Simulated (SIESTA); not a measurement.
Crystal: Fe2O3 (Hematite).

```
Fe O
1.0
     2.51900    1.45435    4.59067
    -2.51900    1.45435    4.59067
     0.00000   -2.90869    4.59067
Fe O
4 6
Cartesian
  0.0000 0.0000 4.8932
  0.0000 0.0000 1.9928
  0.0000 0.0000 8.8788
  0.0000 0.0000 11.7792
  0.7706 -1.5740 8.0337
  -1.7484 0.1197 8.0337
  0.9779 1.4543 8.0337
  -0.7706 1.5740 5.7383
  1.7484 -0.1197 5.7383
  -0.9779 -1.4543 5.7383
```

Base run:

* Program: SIESTA 5.4.2
* Functional: PBEGcGxHEG
* Potentials or basis: PseudoDojo 0.4 standard (PBE files)
* Basis: DZP (energy shift 0.002 Ry)
* Grid cutoff: 800 Ry
* Energy shift: 0.002 Ry
* k mesh: 5 × 5 × 5
* Occupations: fermi-dirac, width 0.05 eV
* Spin: collinear spin, ferromagnetic start
* Starting moments: [3.0, 3.0, 3.0, 3.0, 0.0, 0.0, 0.0, 0.0, 0.0, 0.0] μB

Its results: band gap on the k mesh none (metal or under the smearing width); pressure -11.1 GPa; net moment 14.74 μB per cell; site moments Fe +3.39; O +0.19 μB; largest force 0.782 eV/Å.

Problem. The run is repeated on the same cell with these changes: functional from PBEGcGxHEG to PBE; potentials or basis from PseudoDojo 0.4 standard (PBE files) to SG15 1.2 NC or PseudoDojo by element (PBE files). What comes out?

Solution. Band gap on the k mesh none (metal or under the smearing width); pressure 0.2 GPa; net moment 14.75 μB per cell; site moments Fe +3.34; O +0.23 μB; largest force 0.658 eV/Å.

Caveats: semicore shells carry a single zeta, which can move pressures by several GPa and volumes by a few percent; the basis of atomic orbitals isn't converged, which shifts pressures, moduli and gaps; semilocal functionals often make such compounds metallic where correlation or magnetic order opens a gap, which also shifts bond lengths; only a ferromagnetic start was run, and an antiferromagnetic order may lie lower in energy; the potentials were made for another functional, which shifts forces and pressure (some runs).

Wall-clock times with 10 atoms in the input: PBE band structure, 5.7 min on one thread of Arm Neoverse V1; PBEGcGxHEG band structure, 5.9 min on one thread of Arm Neoverse V2. Each time covers all that its run computed. The hosts were shared with other jobs.
